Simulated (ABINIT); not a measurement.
# NbRh (P4/mmm) in ABINIT: single point with PBEsol

Aim: the single point of NbRh with PBEsol.

All numbers are computed with ABINIT 10.8.3 (patched build); they aren't measurements. Logs are shortened: lines on timing, memory, paths and dates and some standing lists are left out, and cuts for length are marked. The log counts tension as positive stress, the text compression.

## (1) The undisturbed crystal

The structure is tetragonal, space group P4/mmm (No. 123). Conventional cell: a = 2.842 Å, b = 2.842 Å, c = 3.809 Å, α = 90.00°, β = 90.00°, γ = 90.00°. Rh (site symmetry 4/mmm) has 8 Nb at 2.77 Å and 4 Rh at 2.84 Å as nearest neighbours. Around Nb (site symmetry 4/mmm) lie 8 Rh at 2.77 Å and 4 Nb at 2.84 Å.

## (2) Single point, PBEsol (atoms moved at random, drawn with an rms of 0.05 Å)

Contents of run.abi:

```
pp_dirpath "./"
pseudos "Rh.upf, Nb.upf"

acell 2.842 2.842 3.809 Angstrom
rprim
     1.0000000000     0.0000000000     0.0000000000
     0.0000000000     1.0000000000     0.0000000000
     0.0000000000     0.0000000000     1.0000000000
ntypat 2
znucl 45 41
natom 2
typat 1 2
xcart
     1.4152165300     1.4039451580     1.9047971020
    -0.0032370380     0.0407173340    -0.0657738120 Angstrom
chkprim 0
chksymtnons 0
tolsym 1.0e-6

ecut 1197.300995 eV

kptopt 1
ngkpt 9 9 7
nshiftk 1
shiftk 0.0 0.0 0.0

ixc -116133

nband 19
occopt 3
tsmear 0.00183747

nstep 100
tolvrs 1.0e-10

iomode 3
prtwf 0
prteig 0
prtebands 0
enunit 2
prtden 1
prtvha 1
prtvclmb 1
prtpot 1
prtelf 1
```

Potentials or basis: PseudoDojo NC SR PBEsol v0.4.1 standard.

On the command line:

```console
$ abinit run.abi > log 2>&1
```

run.abo:

```text
.Version 10.8.3 of ABINIT
 Symmetries : space group P1 (#  1); Bravais aP (primitive triclinic)
================================================================================
 Values of the parameters that define the memory need of the present run
     intxc =       0    ionmov =       0      iscf =       7    lmnmax =       6
     lnmax =       6     mgfft =      45  mpssoang =       3    mqgrid =    3001
     natom =       2  nloc_mem =       1    nspden =       1   nspinor =       1
    nsppol =       1      nsym =       1    n1xccc =    2501    ntypat =       2
    occopt =       3   xclevel =       2
       mpw =        2928          nfft =       58320          nkpt =         284
================================================================================
================================================================================

--------------------------------------------------------------------------------
------------- Echo of variables that govern the present computation ------------
--------------------------------------------------------------------------------
 -outvars: echo values of preprocessed input variables --------
            acell      5.3706016498E+00  5.3706016498E+00  7.1979668136E+00 Bohr
              amu      1.02905500E+02  9.29063800E+01
          chkprim           0
      chksymtnons           0
             ecut      4.40000000E+01 Hartree
           enunit           2
                       outvar_i_n : Printing only first  50 k-points.
              ixc     -116133
                       outvar_i_n : Printing only first  50 k-points.
         kptrlatt        9    0    0      0    9    0      0    0    7
          kptrlen      4.83354148E+01
            natom           2
            nband          19
            ngfft          36      36      45
             nkpt         284
            nstep         100
             nsym           1
           ntypat           2
                       prtocc : prtvol=0, do not print more k-points.
           occopt           3
        prtebands           0
           prteig           0
           prtelf           1
           prtpot           1
         prtvclmb           1
           prtvha           1
            prtwf           0
          spgroup           1
           tolsym      1.00000000E-06
           tolvrs      1.00000000E-10
           tsmear      1.83747000E-03 Hartree
            typat      1  2
                       outvars : Printing only first  50 k-points.
           xangst      1.4152165300E+00  1.4039451580E+00  1.9047971020E+00
                      -3.2370380000E-03  4.0717334000E-02 -6.5773812000E-02
            xcart      2.6743716506E+00  2.6530718444E+00  3.5995448482E+00
                      -6.1171152792E-03  7.6944609837E-02 -1.2429449094E-01
             xred      4.9796500000E-01  4.9399900000E-01  5.0007800000E-01
                      -1.1390000000E-03  1.4327000000E-02 -1.7268000000E-02
            znucl       45.00000   41.00000

================================================================================

 chkinp: Checking input parameters for consistency.

================================================================================
== DATASET  1 ==================================================================

--- !DatasetInfo
iteration_state: {dtset: 1, }
dimensions: {natom: 2, nkpt: 284, mband: 19, nsppol: 1, nspinor: 1, nspden: 1, mpw: 2928, }
cutoff_energies: {ecut:  44.0, pawecutdg:  -1.0, }
electrons: {nelect:   3.00000000E+01, charge:   0.00000000E+00, occopt:   3.00000000E+00, tsmear:   1.83747000E-03, }
meta: {optdriver: 0, ionmov: 0, optcell: 0, iscf: 7, paral_kgb: 0, }
...

 Real(R)+Recip(G) space primitive vectors, cartesian coordinates (Bohr,Bohr^-1):
 R(1)=  5.3706016  0.0000000  0.0000000  G(1)=  0.1861989  0.0000000  0.0000000
 R(2)=  0.0000000  5.3706016  0.0000000  G(2)=  0.0000000  0.1861989  0.0000000
 R(3)=  0.0000000  0.0000000  7.1979668  G(3)=  0.0000000  0.0000000  0.1389281
 Unit cell volume ucvol=  2.0761356E+02 bohr^3
 Angles (23,13,12)=  9.00000000E+01  9.00000000E+01  9.00000000E+01 degrees

 getcut: wavevector=  0.0000  0.0000  0.0000  ngfft=  36  36  45
         ecut(hartree)=     44.000   => boxcut(ratio)=   2.04716

--- Pseudopotential description ------------------------------------------------
- pspini: atom type   1  psp file is ./Rh.upf
12 -116133 2 -1 1568                          pspcod,pspxc,lmax,lloc,mmax
     nproj     2     2     2

- pspini: atom type   2  psp file is ./Nb.upf
12 -116133 2 -1 1660                          pspcod,pspxc,lmax,lloc,mmax
     nproj     2     2     2

   1.11538676E+03                                ecore*ucvol(ha*bohr**3)
--------------------------------------------------------------------------------

================================================================================

--- !BeginCycle
iteration_state: {dtset: 1, }
solver: {iscf: 7, nstep: 100, nline: 4, wfoptalg: 0, }
tolerances: {tolvrs: 1.00E-10, }
...

     iter   Etot(hartree)      deltaE(h)  residm     vres2
 ETOT  1  -179.32766396861    -1.793E+02 3.583E-01 2.586E+02
 ETOT  2  -179.07905960950     2.486E-01 1.020E-01 2.782E+03
 ETOT  3  -179.49526808799    -4.162E-01 1.610E-02 1.722E+01
 ETOT  4  -179.49761092691    -2.343E-03 8.021E-03 6.210E+00
 ETOT  5  -179.49838746470    -7.765E-04 4.454E-03 3.418E-03
 ETOT  6  -179.49838762135    -1.566E-07 3.053E-03 5.768E-03
 ETOT  7  -179.49838838556    -7.642E-07 1.348E-03 1.641E-04
 ETOT  8  -179.49838840854    -2.298E-08 1.201E-03 8.080E-07
 ETOT  9  -179.49838840870    -1.527E-10 4.506E-04 9.408E-08
 ETOT 10  -179.49838840871    -1.666E-11 6.340E-04 3.814E-10
 ETOT 11  -179.49838840871     6.537E-13 3.269E-04 7.453E-11

 At SCF step   11       vres2   =  7.45E-11 < tolvrs=  1.00E-10 =>converged.

 Compute ELF
--------------------------------------------------------------------------------

 Compute kinetic energy density

 Compute gradient of the electron density
 Electron Localization Function (ELF) [min:0;max:1]
)     Maximum=    8.5658E-01  at reduced coord.    0.0000    0.1944    0.0444
)     Minimum=    3.8685E-06  at reduced coord.    0.0000    0.0278    0.9778
   Integrated=    7.1046E+01

--------------------------------------------------------------------------------
 End of ELF section

 Cartesian components of stress tensor (hartree/bohr^3)
  sigma(1 1)=  4.30933768E-05  sigma(3 2)=  1.86652608E-05
  sigma(2 2)=  4.63055476E-05  sigma(3 1)=  8.33485196E-07
  sigma(3 3)= -6.87394278E-05  sigma(2 1)= -8.16361392E-08

--- !ResultsGS
iteration_state: {dtset: 1, }
comment   : Summary of ground state results
lattice_vectors:
- [  5.3706016,   0.0000000,   0.0000000, ]
- [  0.0000000,   5.3706016,   0.0000000, ]
- [  0.0000000,   0.0000000,   7.1979668, ]
lattice_lengths: [   5.37060,    5.37060,    7.19797, ]
lattice_angles: [ 90.000,  90.000,  90.000, ] # degrees, (23, 13, 12)
lattice_volume:   2.0761356E+02
convergence: {deltae:  6.537E-13, res2:  7.453E-11, residm:  3.269E-04, diffor: null, }
etotal    :  -1.79498388E+02
entropy   :   0.00000000E+00
fermie    :   5.84022760E-01
cartesian_stress_tensor: # hartree/bohr^3
- [  4.30933768E-05,  -8.16361392E-08,   8.33485196E-07, ]
- [ -8.16361392E-08,   4.63055476E-05,   1.86652608E-05, ]
- [  8.33485196E-07,   1.86652608E-05,  -6.87394278E-05, ]
pressure_GPa:  -2.0261E-01
xred      :
- [  4.9796E-01,   4.9400E-01,   5.0008E-01, Rh]
- [ -1.1390E-03,   1.4327E-02,  -1.7268E-02, Nb]
cartesian_forces: # hartree/bohr
- [  2.25078932E-04,   5.01504401E-03,  -1.05915033E-02, ]
- [ -2.25078932E-04,  -5.01504401E-03,   1.05915033E-02, ]
force_length_stats: {min:   1.17209756E-02, max:   1.17209756E-02, mean:   1.17209756E-02, }
...

 Integrated electronic density in atomic spheres:
 ------------------------------------------------
 Atom  Sphere_radius  Integrated_density
    1        2.00000         14.10052133
    2        2.00000          9.41367334
================================================================================

 ----iterations are completed or convergence reached----

 Mean square residual over all n,k,spin=   54.272E-08; max=  32.694E-05
 reduced coordinates (array xred) for    2 atoms
       0.497965000000      0.493999000000      0.500078000000
      -0.001139000000      0.014327000000     -0.017268000000
 rms dE/dt=  4.6687E-02; max dE/dt=  7.6237E-02; dE/dt below (all hartree)
    1      -0.001208682371     -0.026933571359      0.076237152153
    2       0.001208936194      0.026934035869     -0.076237427058

 cartesian coordinates (angstrom) at end:
    1      1.41521653000000     1.40394515800000     1.90479710200000
    2     -0.00323703800000     0.04071733400000    -0.06577381200000

 cartesian forces (hartree/bohr) at end:
    1      0.00022507893181     0.00501504400628    -0.01059150334809
    2     -0.00022507893181    -0.00501504400628     0.01059150334809
 frms,max,avg= 6.7671084E-03 1.0591503E-02  -2.363E-08 -4.325E-08  1.910E-08 h/b

 cartesian forces (eV/Angstrom) at end:
    1      0.01157402402697     0.25788393146276    -0.54463700021058
    2     -0.01157402402697    -0.25788393146276     0.54463700021058
 frms,max,avg= 3.4797871E-01 5.4463700E-01  -1.215E-06 -2.224E-06  9.820E-07 e/A
 length scales=  5.370601649830  5.370601649830  7.197966813583 bohr
              =  2.842000000000  2.842000000000  3.809000000000 angstroms
 Fermi (or HOMO) energy (hartree) =   0.58402   Average Vxc (hartree)=  -0.51042
 Eigenvalues (hartree) for nkpt= 284  k points:
 kpt#   1, nband= 19, wtk=  0.00176, kpt=  0.0000  0.0000  0.0000 (reduced coord)
  -2.29801   -1.42760   -1.12120   -1.11403   -1.11402   -0.54958   -0.53016   -0.53015
   0.32220    0.38093    0.39836    0.50036    0.50102    0.54985    0.55837    0.62737
   0.73714    0.73880    0.75019
      occupation numbers for kpt#   1
   2.00000    2.00000    2.00000    2.00000    2.00000    2.00000    2.00000    2.00000
   2.00000    2.00000    2.00000    2.00000    2.00000    2.00000    2.00000    0.00000
   0.00000    0.00000    0.00000
 prteigrs : prtvol=0 or 1, do not print more k-points.

 Fermi (or HOMO) energy (eV) =  15.89207   Average Vxc (eV)= -13.88930
 Eigenvalues (   eV  ) for nkpt= 284  k points:
 kpt#   1, nband= 19, wtk=  0.00176, kpt=  0.0000  0.0000  0.0000 (reduced coord)
 -62.53211  -38.84684  -30.50930  -30.31432  -30.31415  -14.95487  -14.42629  -14.42605
   8.76762   10.36552   10.83989   13.61557   13.63353   14.96228   15.19411   17.07168
  20.05863   20.10382   20.41380
 prteigrs : prtvol=0 or 1, do not print more k-points.

--- !EnergyTerms
iteration_state     : {dtset: 1, }
comment             : Components of total free energy in Hartree
kinetic             :  5.68608128263371E+01
hartree             :  2.84648521492722E+01
xc                  : -3.18258261299423E+01
Ewald energy        : -1.39449739928074E+02
psp_core            :  5.37241757636415E+00
local_psp           : -1.13708542250287E+02
non_local_psp       :  1.47880724903709E+01
internal            : -1.79497953265959E+02
'-kT*entropy'       : -4.35142752753388E-04
total_energy        : -1.79498388408712E+02
total_energy_eV     : -4.88439997752058E+03
band_energy         : -1.07051235778188E+01
...

 Cartesian components of stress tensor (hartree/bohr^3)
  sigma(1 1)=  4.30933768E-05  sigma(3 2)=  1.86652608E-05
  sigma(2 2)=  4.63055476E-05  sigma(3 1)=  8.33485196E-07
  sigma(3 3)= -6.87394278E-05  sigma(2 1)= -8.16361392E-08

-Cartesian components of stress tensor (GPa)         [Pressure= -2.0261E-01 GPa]
- sigma(1 1)=  1.26785092E+00  sigma(3 2)=  5.49150932E-01
- sigma(2 2)=  1.36235625E+00  sigma(3 1)=  2.45219811E-02
- sigma(3 3)= -2.02238379E+00  sigma(2 1)= -2.40181814E-03

== END DATASET(S) ==============================================================
================================================================================

 -outvars: echo values of variables after computation  --------
            acell      5.3706016498E+00  5.3706016498E+00  7.1979668136E+00 Bohr
           etotal     -1.7949838841E+02
            fcart      2.2507893181E-04  5.0150440063E-03 -1.0591503348E-02
                      -2.2507893181E-04 -5.0150440063E-03  1.0591503348E-02
           strten      4.3093376767E-05  4.6305547611E-05 -6.8739427788E-05
                       1.8665260787E-05  8.3348519643E-07 -8.1636139173E-08
           xangst      1.4152165300E+00  1.4039451580E+00  1.9047971020E+00
                      -3.2370380000E-03  4.0717334000E-02 -6.5773812000E-02
             xred      4.9796500000E-01  4.9399900000E-01  5.0007800000E-01
                      -1.1390000000E-03  1.4327000000E-02 -1.7268000000E-02
 Calculation completed.
```

Wall time 7.4 min (1 thread of Arm Neoverse V2, shared host); peak memory 0.31 GiB.

What came out:

| Quantity | Value |
| --- | --- |
| Free energy | -4884.4000 eV |
| Pressure | -0.2 GPa |
| Largest force | 0.603 eV/Å |
| Band gap on the k mesh | none (metal or under the smearing width) |
| Valence electrons inside the program's atomic spheres | Rh 14.10; Nb 9.41 |

Forces on the atoms (eV/Å):
```
Rh   0.012  0.258 -0.545
Nb  -0.012 -0.258  0.545
```

Stress tensor (GPa, compression positive):
```
-1.27  0.00 -0.02
 0.00 -1.36 -0.55
-0.02 -0.55  2.02
```

Levels at points of the mesh, in eV from the Fermi level:
```tsv
k point	band 13	band 14	band 15	band 16	band 17	band 18
(0.00, 0.00, 0.00)	-2.26	-0.93	-0.70	1.18	4.17	4.21
```
